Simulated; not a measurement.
**Sc2Si2O7 — 17O nuclear quadrupole resonance**

Cell: a COD entry, its atoms then relaxed with PBE in this cell.

Space group C2/m (No. 12); a = 6.5030, b = 8.4980, c = 4.6820 Å, β = 102.77°.

```
site  Wyckoff  site symmetry       x       y       z
  Sc       4g              2  0.5000  0.8091  0.0000
  Si       4i              m  0.2254  0.0000  0.4078
  O5       8j              1  0.2366  0.1591  0.2137
  O9       2c            2/m  0.0000  0.0000  0.5000
 O10       4i              m  0.3960  0.0000  0.7221
```

One atom of each set is listed; the run and its k-mesh use a cell of 11 atoms with edges of 5.35, 5.35, 4.68 Å.

Level of theory: DFT, PBE, plane waves and PAW, scalar-relativistic, 420 eV cutoff, Γ-centred 4×4×5 k-points, Fermi–Dirac smearing 0.02 eV.

17O: I = 5/2, Q = -25.58 mb (year-2017 value). Static lattice, zero field.

Task: Predict the zero-field 17O lines of each site.

Result: For I = 5/2 and η = 0 the lines are 3|C_Q|/20 and twice that; η pulls their ratio below 2. At large η the states mix, and weaker lines appear at sums of the main ones; lines under 5 % of the strongest are left out.

| site | atoms | V_zz (10²¹ V/m²) | C_Q (MHz) | η | line frequencies (MHz) |
| --- | --- | --- | --- | --- | --- |
| O5 | 4 | 4.85 | -3.00 | 0.35 | 0.507, 0.879 |
| O9 | 1 | 9.43 | -5.83 | 0.10 | 0.885, 1.75 |
| O10 | 2 | 5.62 | -3.48 | 0.82 | 0.815, 0.947, 1.76 |

At O5 V_zz points along its shortest bond, to Si (within 2°). At O9 V_zz points along the line of its two bonds (within 4°).

At this cell the principal stresses reach 5 GPa in size with PBE, which can matter for small gradients.

Cost: the run behind this (11 atoms in its input) took 12 s on one thread of AMD EPYC 9R45 (Zen 5). Launch command: `dft run input.yaml --threads 1 --pin off --max-ram 2560MiB --backend cpu --events-out ev --progress --plain --runs-dir out`. The host was shared with other jobs. The program was a development build.
